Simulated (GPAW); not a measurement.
CuO in GPAW: the effect of functional

The system is CuO.

```
CELL_PARAMETERS angstrom
4.16094 0.00000 0.00000
0.00000 4.16094 0.00000
0.00000 0.00000 3.88764
ATOMIC_POSITIONS crystal
Cu 0.50000 0.00000 0.50000
Cu 0.00000 0.50000 0.50000
Cu 0.00000 0.00000 0.00000
O 0.00000 0.00000 0.50000
O 0.50000 0.00000 0.00000
O 0.00000 0.50000 0.00000
```

Measurements of this composition are mostly on another form, of space group No. 15.

Alike in all runs:

```yaml
Program: GPAW 26.7.0
Task: band structure
Cutoff: 800 eV
Basis: pw
k_mesh: 4 × 4 × 5
Occupations: fermi-dirac, width 0.05 eV
Spin: no spin polarisation
```

Q: One run gave: pressure -10.2 GPa. Which functional did it use?
A. r2SCAN
B. LDA
C. PBEsol

A: B.

```tsv
functional	potentials or basis	pressure (GPa)
r2SCAN	GPAW PAW data sets (gpaw-data 1.2.1)	-2.9
PBEsol	PAW data sets generated in the run's folder for this functional	-3.3
LDA	the program's PAW data sets (release 1.2.1) made for this functional	-10.2
```

Caveats: all runs use coarse meshes; with this Cu data set, volumes or pressures lay over 1.5 % or 2 GPa off other programs in two to four cells of ten; an odd number of electrons without spin polarisation forces a metal; a magnetic or distorted state may lie lower; the run has no spin polarisation; the PAW data sets were made with another functional, which shifts forces and pressure a little (some runs).

Not every run made on this cell is shown here.

Wall time of the runs with 6 atoms in the input: PBEsol band structure, 4.1 min on one thread of Arm Neoverse V2; LDA band structure, 4.3 min on one thread of Arm Neoverse V2; r2SCAN band structure, 15 min on one thread of Arm Neoverse V1. This isn't a like-for-like benchmark. The hosts were shared with other jobs, which can slow a run.
